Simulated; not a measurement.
## Si: from supercell energies to defect levels (Te on the Si site)

Computed with DFT r2SCAN, scalar-relativistic, plane waves, PAW. Settings: 500 eV cutoff, 2×2×2 k-mesh, shifted by half a step, Gaussian smearing of 0.01 eV, collinear spin in charge +1 alone.

Host crystal, relaxed:

```yaml
crystal:
  lattice:
    - [0.00000, 2.72185, 2.72185]
    - [2.72185, 0.00000, 2.72185]
    - [2.72185, 2.72185, 0.00000]
  atoms:
    - { symbol: Si, position: [0.75000, 0.75000, 0.75000] }
    - { symbol: Si, position: [0.50000, 0.50000, 0.50000] }
```

The Te on the Si site was set at (0.750, 0.750, 0.750) of the host cell, in a supercell of 32 sites (645 Å³), relaxed at fixed cell in each charge q, from a start with the atoms near it displaced at random. The host's Kohn–Sham gap is 0.77 eV and its static dielectric constant 11.7 (mean). For each charge: the supercell's free energy over the neutral one with q electrons exchanged at the valence band top, F(q) − F(0) + qE_v; the image-charge term; and the term that aligns the potential far from the defect with the host's.

With moments and this functional the run may sit in a state above the lowest one. Spin-orbit coupling is left out, which matters for the bands and energies of heavy elements.

```json
{"q": "+2", "F(q) − F(0) + qE_v (eV)": "-2.127", "image charge (eV)": "0.822", "alignment (eV)": "0.729"}
{"q": "+1", "F(q) − F(0) + qE_v (eV)": "-1.124", "image charge (eV)": "0.206", "alignment (eV)": "0.436"}
{"q": "0", "F(q) − F(0) + qE_v (eV)": "0.000", "image charge (eV)": "0.000", "alignment (eV)": "0.000"}
```

Task: Add the terms and find the levels between neighbouring charges, ε(q/q′) = [A(q′) − A(q)]/(q − q′), with and without the two corrections.

Result: A(q): -0.576 eV for +2, -0.483 eV for +1, 0.000 eV for 0.
```tsv
level	corrected (eV over E_v)	uncorrected (eV)
(+2/+1)	0.09	1.00
(+1/0)	0.48	1.12
```

As a check, a point charge in a simple cubic cell of this volume has q²αe²/(2εL) = 0.202 q² eV (e² = 14.40 eV Å, α = 2.837, L = 8.64 Å); the shape of the real cell can change it somewhat. The term grows as q², so it pushes donor levels down and acceptor levels up. The program doubts the alignment for q = +2, +1, so levels beside it are uncertain by about that term.

Task: Which of these charges is lowest with the Fermi level at the valence band top, at mid-gap and at the conduction band bottom?

Result: The line A(q) + qE_F that lies lowest gives the charge: +2 at E_F = 0.00 eV, +1 at E_F = 0.38 eV, 0 at E_F = 0.77 eV. In charge +1 the cell has partly filled levels, from a carrier spread over the host's bands, a defect level that the small cell broadens into a band, or a degenerate defect level, so the levels beside it are doubtful. Without the alignment that the program doubts, the level (+1/0) would lie at 0.92 eV, outside the gap, so these runs don't decide whether the defect changes charge there. Charges beyond those computed could lie lower near the band edges.

Task: The neutral defect forms at 1.89 eV with atoms taken from and returned to the elements. What are the formation energies at those three Fermi levels, and what share of sites would hold the defect at 1200 K with E_F at mid-gap, if the host still stood at that temperature?

Result: E_f = E_f(0) + A(q) + qE_F = 1.31, 1.79, 1.89 eV. In the dilute limit the share is exp(−E_f/k_BT) = exp(−1.789/0.1034) = 3.1×10⁻⁸, leaving out degeneracy and vibrational entropy. Both elements stand at their elemental potentials, a limit that the host or competing compounds often put out of reach. The small cell and the narrow Kohn–Sham gap leave errors of tenths of an eV or more, which change the share by orders of magnitude.

Cost: 4 runs of about 67 core-minutes in all, on AMD EPYC (Zen 3) (shared hosts).